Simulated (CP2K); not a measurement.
# Cu (Fm-3m) in CP2K: settings compared

The runs below take Cu through density of states, band structure, with rev-vdW-DF2, GFN1-xTB-tblite.

Everything below comes from runs of CP2K 2026.2. Logs are shortened: lines on timing, memory, paths and dates and some standing lists are left out, and cuts for length are marked.

## 1. The undisturbed crystal

Symmetry: Fm-3m, No. 225, cubic system. The conventional cell has a = 3.615 Å, b = 3.615 Å, c = 3.615 Å, α = 90.00°, β = 90.00°, γ = 90.00°. Around Cu (site symmetry m-3m) lie 12 Cu at 2.56 Å.

## 2. Density of states, rev-vdW-DF2 (cell strained at random at fixed volume)

cu_dos.inp reads:

```
&GLOBAL
  PROJECT cu_dos
  RUN_TYPE ENERGY_FORCE
  PRINT_LEVEL LOW
&END GLOBAL
&FORCE_EVAL
  METHOD QS
  STRESS_TENSOR ANALYTICAL
  &DFT
    BASIS_SET_FILE_NAME BASIS_ccGRB_UZH
    POTENTIAL_FILE_NAME POTENTIAL_UZH
    &MGRID
      CUTOFF 450
      REL_CUTOFF 60
      NGRIDS 4
    &END MGRID
    &QS
      METHOD GPW
      EPS_DEFAULT 1.0E-9
    &END QS
    &KPOINTS
      SCHEME MONKHORST-PACK 10 10 10
      GAMMA_CENTERED T
      SYMMETRY T
      SYMMETRY_BACKEND SPGLIB
    &END KPOINTS
    &SCF
      SCF_GUESS ATOMIC
      EPS_SCF 1.0E-6
      MAX_SCF 100
      ADDED_MOS 11
      CHOLESKY OFF
      EPS_EIGVAL 1.0E-7
      &DIAGONALIZATION ON
        ALGORITHM STANDARD
      &END DIAGONALIZATION
      &MIXING ON
        METHOD BROYDEN_MIXING
        ALPHA 0.4
        BETA 1.5
        NBUFFER 8
      &END MIXING
      &SMEAR ON
        METHOD MARZARI_VANDERBILT
        SIGMA [eV] 0.05
      &END SMEAR
    &END SCF
    &XC
      &XC_FUNCTIONAL
        &GGA_X_B86_R
        &END GGA_X_B86_R
        &LDA_C_PW
        &END LDA_C_PW
      &END XC_FUNCTIONAL
      &VDW_POTENTIAL
        POTENTIAL_TYPE NON_LOCAL
        &NON_LOCAL
          TYPE LMKLL
          KERNEL_FILE_NAME vdW_kernel_table.dat
          CUTOFF 300
        &END NON_LOCAL
      &END VDW_POTENTIAL
    &END XC
    &PRINT
      &KPOINTS ON
      &END KPOINTS
      &MULLIKEN ON
      &END MULLIKEN
      &MO ON
        ENERGIES T
        OCCUPATION_NUMBERS T
        &EACH
          QS_SCF 0
        &END EACH
        ADD_LAST NUMERIC
      &END MO
      &E_DENSITY_CUBE ON
        STRIDE 1
      &END E_DENSITY_CUBE
      &V_HARTREE_CUBE ON
        STRIDE 1
      &END V_HARTREE_CUBE
      &ELF_CUBE ON
        STRIDE 1
      &END ELF_CUBE
      &DOS ON
        &CURVE
          ENERGY_UNIT EV
          ENERGY_ZERO ABSOLUTE
          &BROADEN
            TYPE LORENTZIAN
            WIDTH [eV] 0.1
          &END BROADEN
        &END CURVE
        DELTA_E 0.001837
      &END DOS
    &END PRINT
  &END DFT
  &SUBSYS
    &CELL
      A 2.5273349669 0.0000000000 0.0000000000
      B 1.1830189996 2.2405989979 0.0000000000
      C 1.2720385160 0.7701174920 2.0856338941
      PERIODIC XYZ
    &END CELL
    &COORD
      SCALED
      Cu  0.0053760000 -0.0187260000 -0.0084570000
    &END COORD
    &KIND Cu
      BASIS_SET ccGRB-D-q11
      POTENTIAL GTH-PBE-q11
    &END KIND
    &PRINT
      &ATOMIC_COORDINATES ON
      &END ATOMIC_COORDINATES
      &CELL ON
      &END CELL
    &END PRINT
  &END SUBSYS
  &PRINT
    &FORCES ON
    &END FORCES
    &STRESS_TENSOR ON
    &END STRESS_TENSOR
  &END PRINT
&END FORCE_EVAL
```

Potentials or basis: POTENTIAL_UZH Cu GTH-PBE-q11; ccGRB-D basis.

Started as:

```bash
> OMP_NUM_THREADS=1 cp2k.psmp -i cu_dos.inp -o cu_dos.out
```

cu_dos.out:

```text

 CP2K| version string:                                       CP2K version 2026.2
 CP2K| Input file name                                                cu_dos.inp

 GLOBAL| Force Environment number                                              1
 GLOBAL| Basis set file name                                     BASIS_ccGRB_UZH
 GLOBAL| Potential file name                                       POTENTIAL_UZH
 GLOBAL| MM Potential file name                                     MM_POTENTIAL
 GLOBAL| Coordinate file name                                      __STD_INPUT__
 GLOBAL| Method name                                                        CP2K
 GLOBAL| Project name                                                     cu_dos
 GLOBAL| Run type                                                   ENERGY_FORCE
 GLOBAL| FFT library                                                       FFTW3
[... 6 lines left out ...]
 GLOBAL| Total number of message passing processes                             1
 GLOBAL| Number of threads for this process                                    1
 GLOBAL| CPU model name                                                  UNKNOWN

 CELL| Volume [angstrom^3]:                                            11.810411
 CELL| Vector a [angstrom]:       2.527     0.000     0.000   |a| =     2.527335
 CELL| Vector b [angstrom]:       1.183     2.241     0.000   |b| =     2.533736
 CELL| Vector c [angstrom]:       1.272     0.770     2.086   |c| =     2.561451
 CELL| Angle (b,c), alpha [degree]:                                    60.149231
 CELL| Angle (a,c), beta  [degree]:                                    60.224124
 CELL| Angle (a,b), gamma [degree]:                                    62.166291
 CELL| Numerically orthorhombic:                                              NO
 CELL| Periodicity                                                           XYZ

 CELL_REF| Volume [angstrom^3]:                                        11.810411
 CELL_REF| Vector a [angstrom     2.527     0.000     0.000   |a| =     2.527335
 CELL_REF| Vector b [angstrom     1.183     2.241     0.000   |b| =     2.533736
 CELL_REF| Vector c [angstrom     1.272     0.770     2.086   |c| =     2.561451
 CELL_REF| Angle (b,c), alpha [degree]:                                60.149231
 CELL_REF| Angle (a,c), beta  [degree]:                                60.224124
 CELL_REF| Angle (a,b), gamma [degree]:                                62.166291
 CELL_REF| Numerically orthorhombic:                                          NO
 CELL_REF| Periodicity                                                       XYZ
[... 9 lines left out ...]
 TOTAL NUMBERS AND MAXIMUM NUMBERS

  Total number of            - Atomic kinds:                                   1
                             - Atoms:                                          1
                             - Shell sets:                                     2
                             - Shells:                                         6
                             - Primitive Cartesian functions:                  8
                             - Cartesian basis functions:                     27
                             - Spherical basis functions:                     22

  Maximum angular momentum of the orbital basis functions:                     3

 MODULE QUICKSTEP: ATOMIC COORDINATES IN ANGSTROM

   Atom Kind Element         X             Y             Z       Z(eff)     Mass
      1    1 Cu   29     -0.019324     -0.048470     -0.017638  11.0000  63.5460

 SCF PARAMETERS         Density guess:                                    ATOMIC
                        --------------------------------------------------------
                        max_scf:                                             100
[... 7 lines left out ...]
                        --------------------------------------------------------
                        level_shift [a.u.]:                             0.000000
                        added MOs                                        11    0
                        --------------------------------------------------------
                        Mixing method:                            BROYDEN_MIXING
                                                charge density mixing in g-space
                        --------------------------------------------------------
                        Smear method:                         MARZARI_VANDERBILT
                        Smearing width (sigma) [a.u.]:                  1.84E-03
                        Accuracy threshold:                             1.00E-10
                        --------------------------------------------------------
                        No outer SCF

 *******************************************************************************
                                    Kpoints
 *******************************************************************************
 BRILLOUIN| K-point scheme                                        Monkhorst-Pack
 BRILLOUIN| K-Point grid                                            10   10   10
 BRILLOUIN| Gamma-centered k-point mesh                                     ON
 BRILLOUIN| K-point symmetry accuracy                               0.100000E-05
 BRILLOUIN| K-Point point group symmetrization                                ON
 BRILLOUIN| Symmetry backend                                             SPGLIB
 BRILLOUIN| Symmetry reduction method                                    SPGLIB
 BRILLOUIN| Wavefunction type                                            COMPLEX
 BRILLOUIN| List of Kpoints [2 Pi/Bohr]                                      504
 BRILLOUIN| Number           Weight            X              Y              Z
 BRILLOUIN|     1           0.00200       -0.40000       -0.40000       -0.40000
 BRILLOUIN|     2           0.00200       -0.40000       -0.40000       -0.30000
 BRILLOUIN|     3           0.00200       -0.40000       -0.40000       -0.20000
 BRILLOUIN|     4           0.00200       -0.40000       -0.40000       -0.10000
 BRILLOUIN|     5           0.00200       -0.40000       -0.40000        0.00000
 BRILLOUIN|     6           0.00200       -0.40000       -0.40000        0.10000
[... 32 lines left out ...]
 BRILLOUIN|    39           0.00200       -0.40000       -0.10000        0.40000
 BRILLOUIN|    40           0.00200       -0.40000       -0.10000        0.50000
 [... further k-points ...]
 *******************************************************************************

 Extrapolation method: initial_guess

 Number of electrons:                                                         11
 Number of occupied orbitals:                                                  6
 Number of molecular orbitals:                                                17

 Number of orbital functions:                                                 22
 Number of independent orbital functions:                                     22

 SCF WAVEFUNCTION OPTIMIZATION

  Step     Update method      Time    Convergence         Total energy    Change
  ------------------------------------------------------------------------------
     1 NoMix/Diag. 0.40E+00    4.2     0.55217943       -47.8249649628 -4.78E+01
     2 Broy./Diag. 0.40E+00    4.1     0.10251825       -47.3904262484  4.35E-01
     3 Broy./Diag. 0.40E+00    4.0     0.03677394       -47.7115110976 -3.21E-01
     4 Broy./Diag. 0.40E+00    4.0     0.00101595       -47.7983773436 -8.69E-02
     5 Broy./Diag. 0.40E+00    4.0     0.00077802       -47.7942996807  4.08E-03
     6 Broy./Diag. 0.40E+00    4.1     0.00019443       -47.7956554743 -1.36E-03
     7 Broy./Diag. 0.40E+00    4.1     0.00003063       -47.7950299970  6.25E-04
     8 Broy./Diag. 0.40E+00    4.0     0.00002112       -47.7950528033 -2.28E-05
     9 Broy./Diag. 0.40E+00    4.0     0.00000654       -47.7950789695 -2.62E-05
    10 Broy./Diag. 0.40E+00    4.1     0.00000040       -47.7950823124 -3.34E-06

  *** SCF run converged in    10 steps ***

  Electronic density on regular grids:        -10.9999995184        0.0000004816
  Core density on regular grids:               10.9999999878       -0.0000000122
  Total charge density on r-space grids:        0.0000004694
  Total charge density g-space grids:           0.0000004694

  Overlap energy of the core charge distribution:               0.00000001580734
  Self energy of the core charge distribution:                -64.66825314045649
  Core Hamiltonian energy:                                     22.33667414744693
  Hartree energy:                                               2.33447023054388
  Exchange-correlation energy:                                 -7.85941366245234
  Dispersion energy:                                            0.06143866346033
  Smearing free energy correction:                              0.00000143319298
  Fermi energy:                                                 0.25134216311898

  Total energy:                                               -47.79508231237521

 MO| EIGENVALUES AND OCCUPATION NUMBERS FOR K POINT 1
 MO|
 MO|  Index      Eigenvalue [a.u.]        Eigenvalue [eV]             Occupation
 MO|      1               0.049855               1.356636               2.000000
 MO|      2               0.147045               4.001289               2.000000
 MO|      3               0.155373               4.227910               2.000000
 MO|      4               0.165602               4.506266               2.000000
 MO|      5               0.201381               5.479843               2.000000
 MO|      6               0.202584               5.512581               2.000000
[... 9 lines left out ...]
 MO|     16               7.699230             209.506705               0.000000
 MO|     17               7.704260             209.643588               0.000000
 MO| Sum:                                                              12.000000
 MO| E(Fermi):            0.251342 a.u.          6.839368 eV
 MO| Band gap:            0.276822 a.u.          7.532698 eV
[... 285 lines left out ...]
 MO| EIGENVALUES AND OCCUPATION NUMBERS FOR K POINT 14
 MO|
 MO|  Index      Eigenvalue [a.u.]        Eigenvalue [eV]             Occupation
 MO|      1               0.045190               1.229692               2.000000
 MO|      2               0.117151               3.187851               2.000000
 MO|      3               0.153818               4.185610               2.000000
 MO|      4               0.185921               5.059177               2.000000
 MO|      5               0.186922               5.086414               2.000000
 MO|      6               0.215186               5.855499               2.000000
[... 9 lines left out ...]
 MO|     16               7.687654             209.191701               0.000000
 MO|     17               7.691477             209.295724               0.000000
 MO| Sum:                                                              12.000000
 MO| E(Fermi):            0.251342 a.u.          6.839368 eV
 MO| Band gap:            0.511686 a.u.         13.923675 eV

 [... the levels of further k-points ...]

   Calculate DOS at iteration step                                   0
   Using a 10 10 10 MONKHORST-PACK grid

   Calculate DOS at iteration step                                   0
   Using a 10 10 10 MONKHORST-PACK grid

 The electron density is written in Cube    file format to the file:

 cu_dos-ELECTRON_DENSITY-1_0.cube

 !-----------------------------------------------------------------------------!
                     Mulliken Population Analysis

 #  Atom  Element  Kind  Atomic population                           Net charge
       1     Cu       1         11.000000                             -0.000000
 # Total charge                             11.000000                 -0.000000

 !-----------------------------------------------------------------------------!

               ----- ELF is computed on the real space grid -----

 ELF is written in Cube    file format to the file:

 cu_dos-ELF_S1-1_0.cube

 ENERGY| Total FORCE_EVAL ( QS ) energy [hartree]            -47.795082579886120

 FORCES| Atomic forces [hartree/bohr]
 FORCES|   Atom     x               y               z               |f|
 FORCES|      1  2.29534785E-04 -1.68047979E-04 -2.34475441E-04   3.68653052E-04
 FORCES| Sum     2.29534785E-04 -1.68047979E-04 -2.34475441E-04
 FORCES| Total atomic force                                       3.68653052E-04

 STRESS| Analytical stress tensor [bar]
 STRESS|                        x                   y                   z
 STRESS|      x        7.31907995585E+04   1.75510320948E+04   4.28800304216E+03
 STRESS|      y        1.75510320948E+04   5.43314609661E+04   3.09899745644E+03
 STRESS|      z        4.28800304216E+03   3.09899745644E+03   7.76892090856E+04
 STRESS| 1/3 Trace                                             6.84038232034E+04
 STRESS| Determinant                                           2.83769309099E+14

 STRESS| Eigenvectors and eigenvalues of the analytical stress tensor [bar]
 STRESS|                        1                   2                   3
 STRESS| Eigenvalues   4.38309798036E+04   7.46286061293E+04   8.67518836772E+04
 STRESS|      x          -0.511560779669     -0.438295995705      0.739054929524
 STRESS|      y           0.859135489146     -0.247047198683      0.448167259975
 STRESS|      z          -0.013848465441      0.864213111317      0.502935302234
```

It took 51 s on 1 thread of Arm Neoverse V1, shared host; peak memory 0.25 GiB.

What came out:

```yaml
Free_energy: -1300.5703 eV
Pressure: 6.8 GPa
Band_gap_on_the_k_mesh: none (metal or under the smearing width)
```

Stress tensor (GPa, compression positive):
```
7.32 1.76 0.43
1.76 5.43 0.31
0.43 0.31 7.77
```

Levels at points of the mesh, in eV from the Fermi level:
```tsv
k point	band 3	band 4	band 5	band 6	band 7	band 8	band 9	band 10
(0.00, 0.00, 0.00)	-2.70	-2.58	-1.94	-1.79	30.47	30.80	32.00	37.54
(0.00, 0.00, 0.50)	-2.61	-1.49	-1.26	-1.23	3.75	24.25	26.31	30.41
(0.00, 0.50, 0.00)	-2.69	-1.59	-1.33	-1.20	3.59	24.98	26.57	31.13
(0.00, 0.50, 0.50)	-1.32	-1.14	-1.03	0.72	6.74	14.05	14.85	19.73
(0.50, 0.00, 0.00)	-2.70	-1.57	-1.33	-1.20	3.62	24.95	26.45	31.30
(0.50, 0.00, 0.50)	-1.31	-1.14	-1.02	0.76	6.80	14.03	14.72	19.71
(0.50, 0.50, 0.00)	-1.30	-1.07	-1.06	1.52	7.76	12.62	13.86	18.67
(0.50, 0.50, 0.50)	-2.67	-1.33	-1.25	-1.20	3.99	23.80	25.65	30.27
```

States per cell in windows of 0.5 eV (zero at the Fermi level; states under -8 eV left out):
```csv
from (eV),total
-8.0,0.08
-7.5,0.08
-7.0,0.08
-6.5,0.15
-6.0,0.16
-5.5,0.21
-5.0,0.51
-4.5,0.65
-4.0,0.96
-3.5,1.21
-3.0,1.53
-2.5,1.46
-2.0,1.52
-1.5,1.61
-1.0,0.30
-0.5,0.24
0.0,0.20
0.5,0.13
1.0,0.15
1.5,0.13
2.0,0.13
2.5,0.10
3.0,0.06
3.5,0.09
4.0,0.13
4.5,0.18
5.0,0.17
5.5,0.10
6.0,0.10
6.5,0.09
7.0,0.12
7.5,0.22
```

Caveat: the potentials were made for another functional, which shifts forces and pressure; the basis of atomic orbitals isn't converged, which shifts pressures, moduli and gaps.

(Continued in part 2 of 2.)
